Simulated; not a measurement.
## ReB₂

Method: PBE with spin–orbit coupling; two-component spinors; PAW, 420 eV, Γ-centred 12×12×4 mesh, 0.05 eV Gaussian smearing. The datasets are the program's generated set soft_2.

```xyz
6
Lattice="2.9091 0.0000 0.0000 -1.4546 2.5194 0.0000 0.0000 0.0000 7.4971" Properties=species:S:1:pos:R:3 pbc="T T T"
Re    0.0000    1.6796    1.8743
Re    1.4546    0.8398    5.6228
B     0.0000    1.6796    4.1041
B     1.4546    0.8398    0.3556
B     0.0000    1.6796    7.1415
B     1.4546    0.8398    3.3929
```

The chain of runs began from a cell as deposited in COD, expanded in volume.

The cell is relaxed to zero pressure at this level.

The cell has space group P6_3/mmc (read at 0.01 Å). In it the stress is 0.00, 0.00, 0.00, 0.00, 0.00, 0.00 GPa and the largest force component 0.000 eV/Å. Each change below starts from this cell, without further relaxation. Stress is in GPa, positive in compression, in the order xx, yy, zz, yz, xz, xy; energies are counted from the cell above and are free energies with the smearing's entropy, which match forces and stress in a metal.

**Question.** One atom was moved along a Cartesian axis, and these forces appeared. Which atom, and about how far?
```tsv
atom	Fx (eV/Å)	Fy	Fz
Re1	0.133	-0.003	0.011
Re2	0.502	-0.037	0.044
B3	-1.068	0.122	0.002
B4	0.004	-0.002	0.002
B5	-0.071	0.001	0.006
B6	0.500	-0.081	-0.066
```

**Answer.** Atom 3 (B) is moved by 0.08 Å along x; the energy changes by 42.5 meV per cell.

**Question.** What stress follows from an engineering strain of -1 % in zz, atoms carried along?

**Answer.** 1.16, 1.16, 10.74, 0.00, 0.00, 0.00 GPa; the energy changes by 18.1 meV per cell.
| atom | Fx (eV/Å) | Fy | Fz |
| --- | --- | --- | --- |
| Re1 | 0.000 | 0.000 | 0.000 |
| Re2 | 0.000 | 0.000 | 0.000 |
| B3 | 0.000 | 0.000 | 0.061 |
| B4 | 0.000 | 0.000 | 0.061 |
| B5 | 0.000 | 0.000 | -0.061 |
| B6 | 0.000 | 0.000 | -0.061 |
The change of the stress over the strain gives a clamped-atom stiffness of about 1074 GPa for this component, a secant value that lies under the elastic constant in tension and over it in compression, by several per cent for each per cent of strain.
In a harmonic crystal the energy would rise by V(½Cε² − σ₀ε), with σ₀ the stress of the unstrained cell, = 18.4 meV, which matches.

Cost: 3 timed runs behind this (inputs of 6 atoms) took 13 s to 1.8 min of wall time each, on 4 threads of Arm Neoverse V1. Launch command: `dft run input.yaml --threads 4 --pin off --max-ram 7168MiB --backend cpu --events-out ev --progress --plain --runs-dir out`. The hosts were shared, and the program was a development build.
